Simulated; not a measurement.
TaRu, 2 atoms in the cell. Symmetry: P4/mmm, No. 123, tetragonal system. Conventional cell: a = 3.053 Å, b = 3.053 Å, c = 3.389 Å, α = 90.00°, β = 90.00°, γ = 90.00°. Ta (site symmetry 4/mmm) has 8 Ru at 2.74 Å and 4 Ta at 3.05 Å as nearest neighbours. Around Ru (site symmetry 4/mmm) lie 8 Ta at 2.74 Å and 4 Ru at 3.05 Å. 

| Quantity | Value |
| --- | --- |
| Program | unnamed code |
| Task | band structure |
| Functional | PBEsol |
| Potentials or basis | all-electron LAPW, scalar-relativistic |
| Cutoff | 274 eV (chosen from the basis error) |
| Basis error allowed | 0.001 eV/atom |
| k mesh | 7 × 7 × 6 |
| Occupations | fermi-dirac, width 0.05 eV |
| Spin | no spin polarisation |

Potentials or basis: all-electron LAPW, scalar-relativistic.

The run is started by

```bash
$ dft run input.yaml --threads 1 --pin off --max-ram 3072MiB --backend cpu --events-out ev --progress --plain --runs-dir out
```

Hardware: 1 thread of AMD EPYC (Zen 3), on a shared host.

Task: Estimate the wall time of this run.

Result: Run time: 63 s on 1 thread of AMD EPYC (Zen 3), with other jobs on the host, peak memory 0.39 GiB. Counts: scf iterations 12, plane waves 329, k points 40, bands 42.
